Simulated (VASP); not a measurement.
# TlBr (Fm-3m) in VASP: settings compared

The runs below take TlBr through single point, with r2SCAN, PBE.

Program: VASP 6.6.1. These are calculated values, not measurements. Logs are shortened: lines on timing, memory, paths and dates and some standing lists are left out, and cuts for length are marked.

## (1) Starting point

It takes space group Fm-3m (No. 225, cubic). The conventional cell has a = 6.684 Å, b = 6.684 Å, c = 6.684 Å, α = 90.00°, β = 90.00°, γ = 90.00°. Tl (site symmetry m-3m) is surrounded by 6 Br at 3.34 Å. Around Br (site symmetry m-3m) lie 6 Tl at 3.34 Å.

The cell comes from a database or a generator and needn't be the stable form of this composition.

## (2) Single point, r2SCAN

POSCAR

```
TlBr
1.0
    0.0000000000      3.3420417635      3.3420417635
    3.3420417635      0.0000000000      3.3420417635
    3.3420417635      3.3420417635      0.0000000000
Tl Br
1 1
Direct
    0.0000000000      0.0000000000      0.0000000000
    0.5000000000      0.5000000000      0.5000000000
```

INCAR.step1

```
SYSTEM = TlBr
PREC = Accurate
ENCUT = 520
ISMEAR = -1
SIGMA = 0.02
LREAL = .FALSE.
LASPH = .TRUE.
NELM = 100
NBANDS = 17
GGA = PE
ALGO = Normal
EDIFF = 1E-4
LWAVE = .TRUE.
LCHARG = .FALSE.
```

INCAR.step2

```
SYSTEM = TlBr
PREC = Accurate
ENCUT = 520
EDIFF = 1E-7
ISMEAR = -1
SIGMA = 0.02
LREAL = .FALSE.
LASPH = .TRUE.
NELM = 100
ALGO = Normal
ISIF = 2
LWAVE = .FALSE.
LCHARG = .FALSE.
METAGGA = R2SCAN
LMIXTAU = .TRUE.
NBANDS = 17
ISTART = 1
```

KPOINTS

```
regular mesh
0
G
  6 6 6
  0 0 0
```

Potentials or basis: VASP PAW PBE potentials, release 64 (Tl_d, Br).

Started as:

```sh
> cat potpaw_PBE.64/Tl_d/POTCAR potpaw_PBE.64/Br/POTCAR > POTCAR
> cp INCAR.step1 INCAR
> mpirun -np 1 vasp_std > vasp.out
> cp INCAR.step2 INCAR
> mpirun -np 1 vasp_std > vasp.out
```

OUTCAR:

```text
SYSTEM = TlBr
   PREC = Accurate
   ENCUT = 520
   EDIFF = 1E-7
   ISMEAR = -1
   LREAL = .FALSE.
   LASPH = .TRUE.
   NELM = 100
   ISIF = 2
   METAGGA = R2SCAN
   ISTART = 1

 ion  position               nearest neighbor table
   1  0.000  0.000  0.000-   2 3.34   2 3.34   2 3.34   2 3.34   2 3.34   2 3.34
   2  0.500  0.500  0.500-   1 3.34   1 3.34   1 3.34   1 3.34   1 3.34   1 3.34

  LATTYP: Found a face centered cubic cell.
 ALAT       =     6.6840835270

  Lattice vectors:

 A1 = (   0.0000000000,   3.3420417635,   3.3420417635)
 A2 = (   3.3420417635,   0.0000000000,   3.3420417635)
 A3 = (   3.3420417635,   3.3420417635,   0.0000000000)

Analysis of symmetry for initial positions (statically):
=====================================================================
 Subroutine PRICEL returns:
 Original cell was already a primitive cell.

 Routine SETGRP: Setting up the symmetry group for a
 face centered cubic supercell.

 Subroutine GETGRP returns: Found 48 space group operations
 (whereof 48 operations were pure point group operations)
 out of a pool of 48 trial point group operations.

The static configuration has the point symmetry O_h .

Analysis of symmetry for dynamics (positions and initial velocities):
=====================================================================
 Subroutine PRICEL returns:
 Original cell was already a primitive cell.

 Routine SETGRP: Setting up the symmetry group for a
 face centered cubic supercell.

 Subroutine GETGRP returns: Found 48 space group operations
 (whereof 48 operations were pure point group operations)
 out of a pool of 48 trial point group operations.

The dynamic configuration has the point symmetry O_h .

 Subroutine INISYM returns: Found 48 space group operations
 (whereof 48 operations are pure point group operations),
 and found     1 'primitive' translations

----------------------------------------------------------------------------------------

                                     Primitive cell

  volume of cell :      74.6562

  direct lattice vectors                    reciprocal lattice vectors
     0.000000000  3.342041764  3.342041764    -0.149609142  0.149609142  0.149609142
     3.342041764  0.000000000  3.342041764     0.149609142 -0.149609142  0.149609142
     3.342041764  3.342041764  0.000000000     0.149609142  0.149609142 -0.149609142

  length of vectors
     4.726360788  4.726360788  4.726360788     0.259130635  0.259130635  0.259130635

  position of ions in fractional coordinates (direct lattice)
     0.000000000  0.000000000  0.000000000
     0.500000000  0.500000000  0.500000000

  ion indices of the primitive-cell ions
   primitive index   ion index
                 1           1
                 2           2

----------------------------------------------------------------------------------------

 KPOINTS: regular mesh

Automatic generation of k-mesh.
 Grid dimensions read from file:
 generate k-points for:    6    6    6

 Generating k-lattice:

  Cartesian coordinates                     Fractional coordinates (reciprocal lattice)
    -0.024934857  0.024934857  0.024934857     0.166666667  0.000000000  0.000000000
     0.024934857 -0.024934857  0.024934857     0.000000000  0.166666667  0.000000000
     0.024934857  0.024934857 -0.024934857     0.000000000  0.000000000  0.166666667

  Length of vectors
     0.043188439  0.043188439  0.043188439

  Shift w.r.t. Gamma in fractional coordinates (k-lattice)
     0.000000000  0.000000000  0.000000000

 Subroutine IBZKPT returns following result:
 ===========================================

 Found     16 irreducible k-points:

 Following reciprocal coordinates:
            Coordinates               Weight
  0.000000  0.000000  0.000000      1.000000
  0.166667  0.000000  0.000000      8.000000
  0.333333  0.000000  0.000000      8.000000
  0.500000  0.000000  0.000000      4.000000
  0.166667  0.166667  0.000000      6.000000
  0.333333  0.166667  0.000000     24.000000
[... 8 lines left out ...]
 -0.333333  0.333333  0.166667     24.000000
 -0.333333  0.500000  0.166667     12.000000
   k-points           NKPTS =     16   k-points in BZ     NKDIM =     16   number of bands    NBANDS=     17
   number of dos      NEDOS =    301   number of ions     NIONS =      2
   total plane-waves  NPLWV =  46656
   dimension x,y,z NGX =    36 NGY =   36 NGZ =   36
   dimension x,y,z NGXF=    72 NGYF=   72 NGZF=   72
   ions per type =               1   1
   NGX,Y,Z   is equivalent  to a cutoff of  12.66, 12.66, 12.66 a.u.
   NGXF,Y,Z  is equivalent  to a cutoff of  25.33, 25.33, 25.33 a.u.
 SYSTEM =  TlBr
   PREC   = accura    normal or accurate (medium, high low for compatibility)
   ISTART =      1    job   : 0-new  1-cont  2-samecut
   ICHARG =      0    charge: 1-file 2-atom 10-const
   ISPIN  =      1    spin polarized calculation?
   LNONCOLLINEAR =      F non collinear calculations
   LSORBIT =      F    spin-orbit coupling
   LASPH  =      T    aspherical Exc in radial PAW
   ENCUT  =  520.0 eV  38.22 Ry    6.18 a.u.   8.79  8.79  8.79*2*pi/ulx,y,z
   NELM   =    100;   NELMIN=  2; NELMDL=  0     # of ELM steps
   EDIFF  = 0.1E-06   stopping-criterion for ELM
   LREAL  =      F    real-space projection
   EDIFFG = 0.1E-05   stopping-criterion for IOM
   NSW    =      0    number of steps for IOM
   IBRION =     -1    ionic relax: 0-MD 1-quasi-New 2-CG
   NFREE  =      0    steps in history (QN), initial steepest desc. (CG)
   ISIF   =      2    stress and relaxation
   ISYM   =      2    0-nonsym 1-usesym 2-fastsym
   POTIM  = 0.5000    time-step for ionic-motion
   TEBEG  =    0.0;   TEEND  =   0.0 temperature during run
   PSTRESS=    0.0 pullay stress
   NELECT =      20.0000    total number of electrons
   NUPDOWN=      -1.0000    fix difference up-down
   EMIN   =  10.00;   EMAX   =-10.00  energy-range for DOS
   EFERMI =   0.00;   METHOD = LEGACY
   ISMEAR =    -1;   SIGMA  =   0.02  broadening in eV -4-tet -1-fermi 0-gaus
   EFERMI_NEDOS =   21; number of points for ismear=-14 and -15
   IALGO  =     38    algorithm
   IMIX   =      4    mixing-type and parameters
     AMIX     =   0.40;   BMIX     =  1.00
     AMIX_MAG =   1.60;   BMIX_MAG =  1.00
  volume/ion in A,a.u.               =      37.33       251.90
  Fermi-wavevector in a.u.,A,eV,Ry     =   1.055349  1.994321 15.153658  1.113762
  Thomas-Fermi vector in A             =   2.190544
   LORBIT       =      0    0 simple, 1 ext, 2 COOP (PROOUT), +10 PAW based schemes
   METAGGA = R2SCAN    functional components
   LHFCALC =     F    Hartree Fock is set to
   AEXX    =    0.0000 exact exchange contribution
   IVDW    =     0    specifies the selected vdW correction
   LEPSILON=     F    determine dielectric tensor
   LRPA    =     F    only Hartree local field effects (RPA)
 non-spin polarized calculation
  energy-cutoff  :      520.00
  volume of cell :       74.66
 maximum number of plane-waves:      2044
   NGX = 17   NGY = 17   NGZ = 17

 number of electron      20.0000001 magnetization

 Free energy of the ion-electron system (eV)
  ---------------------------------------------------
  ext. energy  EPLUGINS =         0.00000000
  ---------------------------------------------------
  free energy    TOTEN  =       -68.38185828 eV

  energy without entropy =      -68.38185828  energy(sigma->0) =      -68.38185828

 E-fermi :   1.4836     XC(G=0):  -8.5164

 val. band max:        1.0191190437   @ k =   0.5000   0.0000   0.0000
 cond. band min:       3.5348973916   @ k =   0.5000   0.0000   0.0000
 fundamental gap:      2.5157783479
 Fermi energy:         1.4835791230

 k-point     1 :       0.0000    0.0000    0.0000
  band No.  band energies     occupation
      1     -13.2808      2.00000
      2      -9.3051      2.00000
      3      -9.3051      2.00000
      4      -9.3051      2.00000
      5      -9.2878      2.00000
      6      -9.2878      2.00000
[... 9 lines left out ...]
     16       9.6457      0.00000
     17       9.9926      0.00000

 k-point     2 :       0.1667    0.0000    0.0000
  band No.  band energies     occupation
      1     -13.2430      2.00000
      2      -9.3050      2.00000
      3      -9.3032      2.00000
      4      -9.3032      2.00000
      5      -9.2906      2.00000
      6      -9.2906      2.00000
[... 9 lines left out ...]
     16      10.1415      0.00000
     17      11.6865      0.00000

 k-point     3 :       0.3333    0.0000    0.0000
  band No.  band energies     occupation
      1     -13.1653      2.00000
      2      -9.3155      2.00000
      3      -9.3155      2.00000
      4      -9.3055      2.00000
      5      -9.2800      2.00000
      6      -9.2800      2.00000
[... 9 lines left out ...]
     16      11.3321      0.00000
     17      13.2347      0.00000

 k-point     4 :       0.5000    0.0000    0.0000
  band No.  band energies     occupation
      1     -13.1253      2.00000
      2      -9.3232      2.00000
      3      -9.3232      2.00000
      4      -9.3062      2.00000
      5      -9.2731      2.00000
      6      -9.2731      2.00000
[... 9 lines left out ...]
     16      12.6604      0.00000
     17      12.6604      0.00000
[... 183 lines left out ...]
      1     -13.1445      2.00000
      2      -9.3065      2.00000
      3      -9.2994      2.00000
      4      -9.2865      2.00000
      5      -9.2766      2.00000
      6      -9.2491      2.00000
[... 9 lines left out ...]
     16      12.6640      0.00000
     17      12.8030      0.00000

 k-point    15 :      -0.3333    0.3333    0.1667
  band No.  band energies     occupation
      1     -13.1273      2.00000
      2      -9.3045      2.00000
      3      -9.2950      2.00000
      4      -9.2932      2.00000
      5      -9.2703      2.00000
      6      -9.2320      2.00000
[... 9 lines left out ...]
     16      13.4845      0.00000
     17      13.5299      0.00000

 k-point    16 :      -0.3333    0.5000    0.1667
  band No.  band energies     occupation
      1     -13.1326      2.00000
      2      -9.3089      2.00000
      3      -9.2885      2.00000
      4      -9.2808      2.00000
      5      -9.2657      2.00000
      6      -9.2035      2.00000
[... 9 lines left out ...]
     16      13.1611      0.00000
     17      14.4167      0.00000

------------------------ aborting loop because EDIFF is reached ----------------------------------------

  FORCE on cell =-STRESS in cart. coord.  units (eV):
  Direction    XX          YY          ZZ          XY          YZ          ZX
  --------------------------------------------------------------------------------------
  -------------------------------------------------------------------------------------
  Total       -0.0135529     -0.0135529     -0.0135529      0.0000000      0.0000000     -0.0000000
  in kB       -0.2908559     -0.2908559     -0.2908559      0.0000000      0.0000000     -0.0000000
  external PRESSURE =      -0.2908559 kB  Pullay stress =       0.0000000 kB

 VOLUME and BASIS-vectors are now :
 -----------------------------------------------------------------------------
  energy-cutoff  :      520.00
  volume of cell :       74.66
      direct lattice vectors                 reciprocal lattice vectors
     0.000000000  3.342041764  3.342041764    -0.149609142  0.149609142  0.149609142
     3.342041764  0.000000000  3.342041764     0.149609142 -0.149609142  0.149609142
     3.342041764  3.342041764  0.000000000     0.149609142  0.149609142 -0.149609142

 POSITION                                       TOTAL-FORCE (eV/Angst)
 -----------------------------------------------------------------------------------
      0.00000      0.00000      0.00000        -0.000000     -0.000000     -0.000000
      3.34204      3.34204      3.34204         0.000000      0.000000      0.000000
 -----------------------------------------------------------------------------------
    total drift:                                0.000000      0.000000      0.000000

  FREE ENERGIE OF THE ION-ELECTRON SYSTEM (eV)
  ---------------------------------------------------
  free  energy   TOTEN  =       -68.3818582834 eV

  energy  without entropy=      -68.3818582834  energy(sigma->0) =      -68.38185828
```

It took 46 s on 1 thread of Intel Xeon 6975P-C (Granite Rapids), shared host; peak memory 0.22 GiB.

What came out:

```
Free energy            : -68.3819 eV
Pressure               : 0.0 GPa
Band gap on the k mesh : 2.52 eV, direct
```

Levels at points of the mesh, in eV from the valence-band top:
```
           k point  band 8  band 9  band 10  band 11  band 12  band 13
(0.00, 0.00, 0.00)   -1.69   -1.69    -1.69     6.66     6.66     6.66
(0.50, 0.00, 0.00)   -1.54   -1.54     0.00     2.52     4.59     4.59
(0.50, 0.50, 0.00)   -3.03   -2.21    -2.21     5.57     6.17     6.39
```

Caveat: the PAW data sets were made with another functional, which shifts forces and pressure a little; spin-orbit coupling is left out, which as a rule narrows the gap of such compounds by several tenths of an eV. A k mesh can miss the band edges.

## (3) Single point, PBE, non-collinear spin, zero start, spin-orbit coupling

INCAR

```
  PREC = Accurate
  ENCUT = 520
  EDIFF = 1E-6
  ISMEAR = -1
  SIGMA = 0.02
  LREAL = False
  LASPH = True
  NELM = 150
  ALGO = Fast
  ISIF = 2
  LWAVE = False
  LCHARG = True
  LNONCOLLINEAR = True
  MAGMOM = 0 0 0 0 0 0
  LORBIT = 11
  LSORBIT = True
  GGA_COMPAT = False
  LORBMOM = True
  GGA = PE
  LVHAR = True
  NBANDS = 32
```

KPOINTS

```
regular mesh
0
Gamma
  6 6 6
```

POSCAR is that of step 2.

Potentials or basis: VASP PAW PBE potentials, release 64 (Tl_d, Br).

Started as:

```sh
> cat potpaw_PBE.64/Tl_d/POTCAR potpaw_PBE.64/Br/POTCAR > POTCAR
> mpirun -np 1 vasp_ncl > vasp.out
```

OUTCAR:

```text
PREC = Accurate
   ENCUT = 520
   EDIFF = 1E-6
   ISMEAR = -1
   LREAL = False
   LASPH = True
   NELM = 150
   ISIF = 2
   LNONCOLLINEAR = True
   LORBIT = 11
   LSORBIT = True
   GGA = PE

 ion  position               nearest neighbor table
   1  0.000  0.000  0.000-   2 3.34   2 3.34   2 3.34   2 3.34   2 3.34   2 3.34
   2  0.500  0.500  0.500-   1 3.34   1 3.34   1 3.34   1 3.34   1 3.34   1 3.34

  LATTYP: Found a face centered cubic cell.
 ALAT       =     6.6840835270

  Lattice vectors:

 A1 = (   0.0000000000,   3.3420417635,   3.3420417635)
 A2 = (   3.3420417635,   0.0000000000,   3.3420417635)
 A3 = (   3.3420417635,   3.3420417635,   0.0000000000)

[... 841 lines left out ...]
     0.0000010     0.0000003     0.0000000     0.0000003     0.0000000
 l=   3
     0.0000000     0.0000000     0.0000000     0.0000000     0.0000000     0.0000000     0.0000000
     0.0000000     0.0000000     0.0000000     0.0000000     0.0000000     0.0000000     0.0000000
     0.0000000     0.0000000     0.0000000     0.0000000     0.0000000     0.0000000     0.0000000
     0.0000000     0.0000000     0.0000000     0.0000000     0.0000000     0.0000000     0.0000000
     0.0000000     0.0000000     0.0000000     0.0000000     0.0000000     0.0000000     0.0000000
     0.0000000     0.0000000     0.0000000     0.0000000     0.0000000     0.0000000     0.0000000
     0.0000000     0.0000000     0.0000000     0.0000000     0.0000000     0.0000000     0.0000000

 total charge

# of ion       s       p       d       tot
------------------------------------------
    1        1.314   0.139   9.667  11.120
    2        1.613   3.227   0.006   4.847
--------------------------------------------------
tot          2.928   3.365   9.673  15.966

 magnetization (x)

# of ion       s       p       d       tot
------------------------------------------
    1        0.000   0.000   0.000   0.000
    2        0.000   0.000   0.000   0.000
--------------------------------------------------
tot          0.000   0.000   0.000   0.000

 magnetization (y)

# of ion       s       p       d       tot
------------------------------------------
    1        0.000   0.000   0.000   0.000
    2        0.000   0.000   0.000   0.000
--------------------------------------------------
tot          0.000   0.000   0.000   0.000

 magnetization (z)

# of ion       s       p       d       tot
------------------------------------------
    1        0.000   0.000   0.000   0.000
    2        0.000   0.000  -0.000  -0.000
--------------------------------------------------
tot          0.000   0.000  -0.000  -0.000
```

OSZICAR:

```text
N       E                     dE             d eps       ncg     rms          rms(c)
DAV:   1     0.113041238031E+03    0.11304E+03   -0.93180E+03  1024   0.107E+03
DAV:   2     0.563640213642E+00   -0.11248E+03   -0.10860E+03  1256   0.244E+02
DAV:   3    -0.600601771522E+01   -0.65697E+01   -0.65346E+01  1224   0.494E+01
DAV:   4    -0.606640689267E+01   -0.60389E-01   -0.60378E-01  1208   0.543E+00
DAV:   5    -0.606712787131E+01   -0.72098E-03   -0.72097E-03  1288   0.607E-01    0.320E+00
RMM:   6    -0.585275375766E+01    0.21437E+00   -0.25668E-01  1057   0.196E+00    0.185E+00
RMM:   7    -0.584238287841E+01    0.10371E-01   -0.10109E-01  1101   0.115E+00    0.106E+00
RMM:   8    -0.584423482515E+01   -0.18519E-02   -0.29509E-03  1120   0.369E-01    0.614E-01
RMM:   9    -0.584677918111E+01   -0.25444E-02   -0.44477E-03  1183   0.502E-01    0.151E-01
RMM:  10    -0.584648078466E+01    0.29840E-03   -0.40379E-04  1166   0.130E-01    0.749E-02
RMM:  11    -0.584662049374E+01   -0.13971E-03   -0.23196E-04  1152   0.817E-02    0.993E-03
RMM:  12    -0.584664925919E+01   -0.28765E-04   -0.52793E-05  1126   0.349E-02    0.656E-03
RMM:  13    -0.584665191869E+01   -0.26595E-05   -0.48753E-06  1016   0.146E-02    0.367E-03
RMM:  14    -0.584665286629E+01   -0.94759E-06   -0.11833E-06   949   0.707E-03
   1 F= -.58466529E+01 E0= -.58466529E+01  d E =-.474896E-11  mag=     0.0000    -0.0000     0.0000
```

Run time: 2.3 min. Hardware: 1 thread of Intel Xeon Platinum 8259CL at 2.50GHz (Skylake/Cascade Lake), shared host; peak memory 0.4 GiB.

Results:

* Free energy: -5.8467 eV
* Pressure: 0.6 GPa
* Net moment: 0.00 μB per cell
* Valence electrons inside the program's atomic spheres: Tl 11.12; Br 4.85

Moments on the atoms (μB; x, y, z):
```
Tl  0.00 0.00 0.00
Br  0.00 0.00 0.00
```
